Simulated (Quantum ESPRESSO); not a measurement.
## ErS under changes of volume

One of the cells (19.743 Å³/atom); the others are scaled copies at fixed shape and fractional positions:

```
Er S
1.0
     0.00000    2.70274    2.70274
     2.70274    0.00000    2.70274
     2.70274    2.70274    0.00000
Er S
1 1
Direct
  0.00000 0.00000 0.00000
  0.50000 0.50000 0.50000
```

- Program: Quantum ESPRESSO 7.5
- Functional: PBE
- Potentials or basis: SSSP 1.3 efficiency PBE
- Cutoff: 748 eV
- Density cutoff: 5987 eV
- k mesh: 8 × 8 × 8
- Occupations: fermi-dirac, width 0.05 eV
- Spin: collinear spin, ferromagnetic start
- Starting moments: [3.0, 0.0] μB

| volume (Å³/atom) | energy over the lowest point (meV/atom) | pressure (GPa) | moment (μB per cell) |
| --- | --- | --- | --- |
| 18.937 | ? | ? | ? |
| 19.340 | 45.66 | 9.3 | 2.32 |
| 19.743 | 25.45 | 7.0 | 2.32 |
| 20.146 | 10.39 | 5.1 | 2.32 |
| 20.549 | 0.00 | 3.3 | 2.31 |

**Question.** What does the run at 18.937 Å³/atom give?

**Answer.** Energy over the lowest point 71.61 meV/atom; pressure 11.5 GPa; moment 2.33 μB per cell.

Worked out: A Birch-Murnaghan fit of order 2 (a polynomial in V^(-2/3)) to the other rows has no minimum within the range. It gives 71.54 meV/atom at 18.937 Å³/atom, against the run's 71.61, and -dE/dV = 11.5 GPa, against 11.5. A straight line through the other rows of the moment, of slope -0.00744 μB per Å³/atom, extrapolates to 2.33 μB, against the run's 2.33.

Energies are extrapolated to zero smearing.

Caveats: the magnetic or orbital state may not be the lowest; without U or exact exchange the f levels are misplaced, which can shift volumes.

Run times: 5 timed runs behind this (PBE single point; inputs of 2 atoms) took 1.7 to 2.2 min of wall time each (median 1.9 min), on one thread of Intel Xeon Platinum 8488C (Sapphire Rapids). Launch command: `OMP_NUM_THREADS=1 pw.x -in pw.in > pw.out`. The hosts were shared, so the times are rough.
